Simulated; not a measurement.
Al₂HgS₄ (I-4) from a database structure at its r2SCAN geometry, run at 4 levels of theory. No magnetic order and no zero-point or thermal motion.

The LDA input:
```yaml
crystal:
  lattice:
    - [-2.7900827619, 2.7900827619, 5.1175052139]
    - [2.7900827619, -2.7900827619, 5.1175052139]
    - [2.7900827619, 2.7900827619, -5.1175052139]
  atoms:
    - { symbol: Al, position: [0.25, 0.75, 0.5] }
    - { symbol: Al, position: [0.5, 0.5, 0.0] }
    - { symbol: Hg, position: [0.0, 0.0, 0.0] }
    - { symbol: S, position: [0.1447434796, 0.5979062942, 0.0130998824] }
    - { symbol: S, position: [0.5848064118, 0.1316435972, 0.9869001176] }
    - { symbol: S, position: [0.4020937058, 0.4151935882, 0.5468371854] }
    - { symbol: S, position: [0.8683564028, 0.8552565204, 0.4531628146] }
kpoints:
  mp_grid: { grid: [6, 6, 6] }
  band_path:
    path:
      - [0.0, 0.0, 0.0]
      - [0.0, 0.0, 0.5]
      - [0.25, 0.25, 0.25]
      - [0.0, 0.5, 0.0]
      - [0.5, 0.5, -0.5]
      - [0.3243117678, 0.6756882322, -0.3243117678]
      - [-0.3243117678, 0.3243117678, 0.3243117678]
      - [-0.1486235356, 0.1486235356, 0.5]
      - [0.5, 0.5, -0.1486235356]
      - [0.234375, -0.239583, -0.34375]
    npoints: 1
hamiltonian:
  xc: lda
scf:
  occupations: { method: fixed }
  n_extra_bands: 5
output:
  forces: true
  stress: true
  eigenvalues: true
```

Main results, then, where recorded, the levels near the gap in eV from the Fermi energy (columns number the bands from 0), one row a point of the path (Γ, X, P, N, M, S, S₀, R, G, (0.234, -0.240, -0.344)):
```
Crystal: 7 atoms, lattice volume = 159.350 Å³
Symmetry: 4 space group operations
Space group: I-4 (ITA 82)
```
```
Basis set: ecut = 420 eV, 3097 PW (Γ)
k-points: 36 of 216 (time reversal used)
SCF 1 converged in 7 iterations: F = -18032.173593 eV  dr2 = 6.91e-9
Free energy (F): -18032.173593 eV
Fermi energy:    4.445198 eV
--- Forces (eV/Å), atoms counted from 1 ---
  atom   1  Al      0.00000      0.00000      0.00000
  atom   2  Al      0.00000      0.00000      0.00000
  atom   3  Hg      0.00000      0.00000      0.00000
  atom   4  S       0.09309    -0.12358      0.04983
  atom   5  S     -0.09309      0.12358      0.04983
  atom   6  S     -0.12358    -0.09309    -0.04983
  atom   7  S       0.12358      0.09309    -0.04983
--- Stress (GPa, compression-positive) ---
       -2.607724       0.000000       0.000000
        0.000000      -2.607724       0.000000
        0.000000       0.000000      -2.379593
  P = ⅓ Tr σ = -2.5317 GPa (-25.317 kbar)
```
```tsv
band_22	band_23	band_24	band_25	band_26	band_27
-0.104	-0.079	-0.079	1.916	3.452	4.389
-0.363	-0.260	-0.017	2.420	4.400	4.732
-0.425	-0.405	-0.150	2.623	4.560	4.601
-0.849	-0.407	-0.136	3.642	4.845	5.049
-0.900	-0.434	-0.434	2.753	3.699	3.699
-0.954	-0.333	-0.020	3.489	4.105	4.510
-0.954	-0.333	-0.020	3.489	4.105	4.510
-0.446	-0.396	-0.091	2.767	4.538	4.925
-0.446	-0.396	-0.091	2.767	4.538	4.925
-0.983	-0.297	0.019	3.546	4.474	4.666
```

The LDA gap is indirect, 1.90 eV (k = (0.234, -0.240, -0.344) to Γ), below the direct gap of 1.99 eV at Γ.

**Question.** In the first input these blocks are replaced (the band path and keys that only write files left aside):
```yaml
hamiltonian:
  xc: pbe
scf:
  occupations: { method: fixed }
  n_extra_bands: 10
magnetization:
  noncollinear: true
  spin_orbit: true
```
What comes out?

**Answer.**
```
Basis set: ecut = 420 eV, 3097 PW (Γ)
k-points: 36 of 216 (time reversal used)
SCF 1 converged in 8 iterations: F = -18543.178280 eV  dr2 = 3.86e-8
Free energy (F): -18543.178280 eV
Fermi energy:    4.686185 eV
--- Forces (eV/Å), atoms counted from 1 ---
  atom   1  Al      0.00000      0.00000      0.00000
  atom   2  Al      0.00000      0.00000      0.00000
  atom   3  Hg      0.00000      0.00000      0.00000
  atom   4  S     -0.03397    -0.14063    -0.04553
  atom   5  S       0.03397      0.14063    -0.04553
  atom   6  S     -0.14063      0.03397      0.04553
  atom   7  S       0.14063    -0.03397      0.04553
--- Stress (GPa, compression-positive) ---
        1.488697       0.000002       0.000000
       -0.000002       1.488697       0.000000
        0.000000       0.000000       1.545796
  P = ⅓ Tr σ = 1.5077 GPa (15.077 kbar)
```
```tsv
band_44	band_45	band_46	band_47	band_48	band_49	band_50	band_51	band_52	band_53	band_54	band_55
-0.134	-0.134	-0.079	-0.079	-0.075	-0.075	2.107	2.107	3.626	3.626	4.580	4.580
-0.383	-0.383	-0.260	-0.260	-0.027	-0.027	2.591	2.591	4.574	4.574	4.859	4.859
-0.449	-0.433	-0.433	-0.349	-0.163	-0.149	2.781	2.781	4.697	4.715	4.731	4.755
-0.842	-0.842	-0.398	-0.398	-0.140	-0.140	3.769	3.769	4.977	4.977	5.191	5.191
-0.841	-0.841	-0.478	-0.478	-0.392	-0.392	2.903	2.903	3.825	3.825	3.904	3.904
-0.955	-0.919	-0.347	-0.329	-0.041	-0.004	3.618	3.624	4.227	4.302	4.643	4.669
-0.955	-0.919	-0.347	-0.329	-0.041	-0.004	3.618	3.624	4.227	4.302	4.643	4.669
-0.464	-0.438	-0.419	-0.381	-0.101	-0.076	2.912	2.932	4.698	4.702	5.017	5.080
-0.464	-0.438	-0.419	-0.381	-0.101	-0.076	2.912	2.932	4.698	4.702	5.017	5.080
-0.990	-0.961	-0.313	-0.293	0.006	0.021	3.674	3.679	4.584	4.657	4.802	4.819
```
The PBE+SOC gap is indirect, 2.09 eV (k = (0.234, -0.240, -0.344) to Γ), below the direct gap of 2.18 eV at Γ. With the atoms held, the mean pressure is +1.51 GPa (compression positive).

**Question.** Another run on the same cell gave
```
Basis set: ecut = 500 eV, 4035 PW (Γ)
k-points: 36 of 216 (time reversal used)
SCF 1 converged in 7 iterations: F = -18538.827351 eV  dr2 = 1.05e-8
Free energy (F): -18538.827351 eV
Fermi energy:    4.418858 eV
--- Forces (eV/Å), atoms counted from 1 ---
  atom   1  Al      0.00000      0.00000      0.00000
  atom   2  Al      0.00000      0.00000      0.00000
  atom   3  Hg      0.00000      0.00000      0.00000
  atom   4  S       0.00042      0.00003    -0.00111
  atom   5  S     -0.00042    -0.00003    -0.00111
  atom   6  S       0.00003    -0.00042      0.00111
  atom   7  S     -0.00003      0.00042      0.00111
--- Stress (GPa, compression-positive) ---
       -0.000112       0.000002       0.000000
       -0.000002      -0.000112       0.000000
        0.000000       0.000000      -0.003264
  P = ⅓ Tr σ = -0.0012 GPa (-0.012 kbar)
```
```tsv
band_22	band_23	band_24	band_25	band_26	band_27
-0.105	-0.099	-0.099	2.514	4.024	5.099
-0.396	-0.262	-0.025	2.973	5.139	5.451
-0.455	-0.385	-0.156	3.142	5.283	5.347
-0.867	-0.394	-0.136	4.141	5.501	5.736
-0.867	-0.428	-0.428	3.233	4.298	4.298
-0.963	-0.344	-0.013	3.974	4.740	5.138
-0.963	-0.344	-0.013	3.974	4.740	5.138
-0.446	-0.414	-0.087	3.301	5.245	5.629
-0.446	-0.414	-0.087	3.301	5.245	5.629
-1.005	-0.310	0.022	4.037	5.119	5.319
```
Which level of theory and mesh gave it?

**Answer.** It is r2SCAN, on 6×6×6; the blocks that differ from the first input, but for the band path:
```yaml
hamiltonian:
  xc: r2scan
```
The r2SCAN gap is indirect, 2.49 eV (k = (0.234, -0.240, -0.344) to Γ), below the direct gap of 2.61 eV at Γ. The mean stress is close to zero (0.00 GPa).

**Question.** In the first input these blocks are replaced (the band path and keys that only write files left aside):
```yaml
kpoints:
  mp_grid: { grid: [4, 4, 4] }
hamiltonian:
  xc: hse06
```
What comes out?

**Answer.**
```
Basis set: ecut = 420 eV, 3097 PW (Γ)
k-points: 14 of 64 (time reversal used)
SCF 1 stopped early in 3 iterations: F = -18502.496807 eV  dr2 = 4.42e-5
Exchange kernel: α = 0.2500, screened, ω = 0.2079 Å⁻¹, Wigner–Seitz truncation, v(0) = 1046.5885 eV·Å³, q-mesh 4×4×4
SCF 2 stopped early in 6 iterations: F = -18509.207389 eV  dr2 = 2.43e-6
hybrid outer 1: dexx = +1.855e-2 eV, tail = 3.47e-5 eV
SCF 3 converged in 4 iterations: F = -18509.207372 eV  dr2 = 2.22e-9
hybrid outer 2: dexx = +3.795e-7 eV, tail = 2.27e-8 eV, Δε = 1.47e-3 eV, ΔF = 1.63e-3 eV/Å
Free energy (F): -18509.207372 eV
Fermi energy:    3.945697 eV
--- Forces (eV/Å), atoms counted from 1 ---
  atom   1  Al      0.00000      0.00000      0.00000
  atom   2  Al      0.00000      0.00000      0.00000
  atom   3  Hg      0.00000      0.00000      0.00000
  atom   4  S       0.05889    -0.01116      0.03875
  atom   5  S     -0.05889      0.01116      0.03875
  atom   6  S     -0.01116    -0.05889    -0.03875
  atom   7  S       0.01116      0.05889    -0.03875
--- Stress (GPa, compression-positive) ---
       -0.054342       0.000001       0.000000
       -0.000001      -0.054342       0.000000
        0.000000       0.000000       0.003137
  P = ⅓ Tr σ = -0.0352 GPa (-0.352 kbar)
```
```tsv
band_22	band_23	band_24	band_25	band_26	band_27
-0.047	-0.038	-0.038	3.197	4.640	5.753
-0.395	-0.215	0.000	3.730	5.760	6.104
-0.453	-0.339	-0.150	3.928	5.913	5.956
-0.849	-0.362	-0.108	4.990	6.166	6.384
-0.881	-0.401	-0.401	4.047	4.901	4.901
-0.987	-0.316	0.035	4.821	5.371	5.778
-0.987	-0.316	0.035	4.821	5.371	5.778
-0.417	-0.397	-0.049	4.070	5.882	6.302
-0.417	-0.397	-0.049	4.070	5.882	6.302
-1.022	-0.278	0.065	4.887	5.763	5.960
```
HSE06 gives an indirect gap of 3.13 eV, from k = (0.234, -0.240, -0.344) to Γ; the least direct gap is 3.23 eV at Γ. The mean stress, 0.0 GPa, is small, and the program warns that its thresholds are loose for a hybrid's stress.

Small level splittings and stresses of the hybrids carry the error of their coarser meshes.

Totals of different functionals, or with and without spin-orbit coupling, can't be compared.

Only the levels marked +SOC include spin-orbit coupling.

The meshes of the hybrids are coarse, so their gaps aren't converged to the digits shown.

Time and hardware: 7 timed runs behind this (inputs of 7 atoms) needed 8.1 to 76 s of wall time each (median 18 s), on 2 threads of AMD EPYC 7R13 (Zen 3), plus one NVIDIA H100 GPU for 2 of the runs. Among them: LDA single point, 8.1 s on 2 threads; PBE band structure, 12 s on 2 threads; r2SCAN single point, 18 s on 2 threads; PBE relaxation, 22 s on 2 threads; r2SCAN relaxation, 46 s on 2 threads; HSE06 single point, 76 s on one NVIDIA H100 GPU, with 2 threads. Each time covers all that its run computed. The hosts were shared with other jobs. The program was a development build.
